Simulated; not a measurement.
## Ti3Al5: moving Ti off its site

Ti3Al5, P4/mmm, a = 3.883 Å, c = 8.297 Å. The structure is a Materials Project entry; whether it is the stable form wasn't checked. The program: PBEsol, PAW, 420 eV, Γ-centred 10×10×6 mesh on 8 atoms, Gaussian smearing 0.15 eV; no spin polarisation.

```
CELL_PARAMETERS angstrom
3.88330 0.00000 0.00000
0.00000 3.88330 0.00000
0.00000 0.00000 8.29688
ATOMIC_POSITIONS crystal
Ti 0.00000 0.00000 0.50000
Ti 0.50000 0.50000 0.00000
Ti 0.50000 0.50000 0.50000
Al 0.00000 0.50000 0.25235
Al 0.00000 0.50000 0.74765
Al 0.50000 0.00000 0.25235
Al 0.50000 0.00000 0.74765
Al 0.00000 0.00000 0.00000
```

Atom 1 (Ti) moves by x along the unit vector (0.000, 1.000, 0.000), with its periodic images; all else is held. y is the free energy of the cell over the start, F the force along the path summed over the moved atoms. Symmetry makes y even in x.

| x (Å) | y (meV) | F (eV/Å) |
| --- | --- | --- |
| -0.300 | ? | ? |
| -0.180 | 172.8 | 1.92 |
| -0.060 | 19.2 | 0.64 |
| 0.000 | 0.0 | 0.00 |
| 0.090 | 43.1 | -0.96 |
| 0.120 | 76.7 | -1.28 |
| 0.150 | 119.9 | -1.60 |
| 0.210 | 235.2 | -2.24 |
| 0.240 | 307.3 | -2.56 |
| 0.270 | 388.8 | -2.88 |

Q: Fit y = c2 x² + c4 x⁴ to the energies of the other rows, give the force constant, and predict energy and force of the missing row.

A: Least squares on the rows shown. y = 5330.4 x² + 52.242 x⁴. The force constant is 2 c2 = 10.7 eV/Å² (for all images moving together, not for a lone atom). The force −dy/dx at the missing row is 3.20 eV/Å (computed 3.19). At x = -0.300 the fit asked for gives 480.2 meV. The run gave 479.8 meV, so the fit is 0.4 meV too high, a small miss on the scale of the series.

The titanium atom sits in a single, steep and almost perfectly harmonic well, with no sign of an off-centre minimum along this in-plane direction. The site belongs to a close-packed, fcc-derived arrangement, and the path leads towards an octahedral hole, squeezing Ti-Ti and Ti-Al contacts on one side while stretching those on the other. Short-range repulsion and the loss of d-d and d-p bonding overlap both probably contribute to the restoring force. Each contact is anharmonic by itself, but the odd terms cancel between opposite neighbours, and the remaining even terms seem to offset one another largely.

The quartic coefficient should therefore not be read as a measured stiffening. Its contribution is comparable to the small misfit of the prediction, and the quadratic term alone gives the omitted energy at least as well. The force constant is well supported, whereas the size and even the sign of the quartic term are not. A stiff response here doesn't exclude a soft mode along c or one in which several sublattices move together.

Run times: 10 of the runs behind this (PBEsol single point; inputs of 8 atoms) needed 7.4 to 13 s of wall time each (median 13 s), on 2 threads of Intel Xeon 6975P-C (Granite Rapids). Launch command: `dft run input.yaml --threads 2 --pin off --max-ram 5120MiB --backend cpu --events-out ev --progress --plain --runs-dir out`. The hosts were shared with other jobs. The program was a development build.
